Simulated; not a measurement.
KBr with Li replacing K: Gradients around a point defect

Defect: Li replacing K, neutral cell, 32 atoms; a supercell of KBr (CsCl type, Pm-3m) built from a Materials Project structure (computed, not necessarily an observed phase), with all atoms left at the host's positions.

```cif
data_K15LiBr16
_symmetry_space_group_name_H-M 'Fm-3m'
_symmetry_Int_Tables_number 225
_cell_length_a 16.1740
_cell_length_b 16.1740
_cell_length_c 16.1740
_cell_angle_alpha 90.000
_cell_angle_beta 90.000
_cell_angle_gamma 90.000
loop_
_atom_site_label
_atom_site_type_symbol
_atom_site_symmetry_multiplicity
_atom_site_Wyckoff_symbol
_atom_site_fract_x
_atom_site_fract_y
_atom_site_fract_z
Li Li 4 a 0.0000 0.0000 0.0000
K2 K 24 d 0.0000 0.2500 0.2500
K5 K 8 c 0.2500 0.2500 0.2500
K8 K 24 e 0.2500 0.5000 0.5000
K12 K 4 b 0.5000 0.5000 0.5000
Br17 Br 32 f 0.1250 0.1250 0.1250
Br21 Br 32 f 0.3750 0.3750 0.3750
```

One atom of each set is listed; the run and its k-mesh use a cell of 32 atoms with edges of 11.44, 11.44, 11.44 Å.

Computed with an electronic-structure code: DFT, PBE, plane waves and PAW, scalar-relativistic, 420 eV cutoff, Γ-centred 2×2×2 k-points, Fermi–Dirac smearing 0.01 eV.

C_Q = eQV_zz/h, which is 24.18 MHz for Q = 1 b and V_zz = 10²¹ V/m²; η = (V_xx − V_yy)/V_zz.

Moments used: Q(7Li) = -40.10 mb; Q(79Br) = 308.7 mb; Q(39K) = 60.30 mb.

Q: List the sites by distance from the defect with their parameters.

A: The run is not spin-polarised.

| site | atoms alike | distance (Å) | V_zz (10²¹ V/m²) | η | C_Q (MHz) |
| --- | --- | --- | --- | --- | --- |
| Li | 1 | 0.00 | 0.00 | – | 0 |
| Br17 | 8 | 3.50 | 2.37 | 0.00 | 17.7 |
| K8 | 6 | 4.04 | -0.089 | 0.00 | -0.130 |
| K2 | 6 | 5.72 | 0.013 | 0.81 | 0.019 |
| Br21 | 8 | 6.71 | 0.073 | 0.00 | 0.541 |
| K5 | 2 | 7.00 | 0.00 | – | 0 |
| K12 | 1 | 8.09 | 0.00 | – | 0 |

In the pure host every site is cubic and has no gradient, so all of these come from the defect and its images; values under about 0.05 can also be numerical noise.

The impurity has 8 Br at 3.50 Å.

The defect repeats with the cell of 32 atoms, so it feels its images. K2, Br21, K5 and K12 lie about as near to a second image as to the first, so V_zz and η there (zeros too) aren't those beside a lone defect. The neighbours have not yet relaxed around the defect (largest force 0.16 eV/Å), so a real crystal will differ.

Run time: the run behind this (32 atoms in its input) needed 24 s on one thread of Intel Xeon 6975P-C (Granite Rapids). Launch command: `dft run input.yaml --threads 1 --pin off --max-ram 3072MiB --backend cpu --events-out ev --progress --plain --runs-dir out`. The machine was shared, and the program was a development build.
